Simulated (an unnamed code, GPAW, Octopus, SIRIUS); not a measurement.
MnAu: 4 runs at one level of theory

```
Au Mn
1.0
     3.20776    0.00000    0.00000
     0.00000    3.20776    0.00000
     0.00000    0.00000    3.20776
Au Mn
1 1
Direct
  0.00000 0.00000 0.00000
  0.50000 0.50000 0.50000
```

The cell comes from a database or a generator and needn't be the stable form of this composition.

Alike in all runs: task single point; functional PBEsol; k mesh 8 × 8 × 8; occupations fermi-dirac, width 0.05 eV; collinear spin, ferromagnetic start; no spin-orbit coupling. Pressure is positive in compression and, in plane waves, holds the error of the finite cutoff.

```csv
program and potentials,plane-wave cutoff (eV),notes,band gap (eV),pressure (GPa),net moment per atom (μB)
"SIRIUS, PseudoDojo 0.4.1 PBEsol standard (scalar relativistic)",1307,17 valence electrons an atom on average,no gap,-5.64,2.05
"GPAW, PAW data sets generated for this functional",600,13 valence electrons an atom on average,no gap,-5.16,2.01
"Octopus, pseudodojo_pbesol (PseudoDojo 0.4, PBEsol)",-,17 valence electrons an atom on average,no gap,-,2.05
"unnamed code, all-electron LAPW, scalar-relativistic",-,-,no gap,-6.05,2.03
```

None finds a gap. The pressure spans -6.05 (unnamed code, all-electron LAPW, scalar-relativistic) to -5.16 GPa (GPAW, PAW data sets generated for this functional), with all-electron results at -6.05. The net moment per atom spans 2.01 (GPAW, PAW data sets generated for this functional) to 2.05 μB (Octopus, pseudodojo_pbesol (PseudoDojo 0.4, PBEsol)), with all-electron results at 2.03. The state is the one that the start led to, which needn't be the lowest.

Differences between rows come from potentials, basis sets and numerical settings, since the functional is the same but for its coding. Runs on potential files found faulty are left out.

Wall times with 2 atoms in the input: PBEsol single point in the unnamed code, 19 s on 2 threads, on Arm Neoverse processors. The hosts were shared, and the unnamed code was a development build.
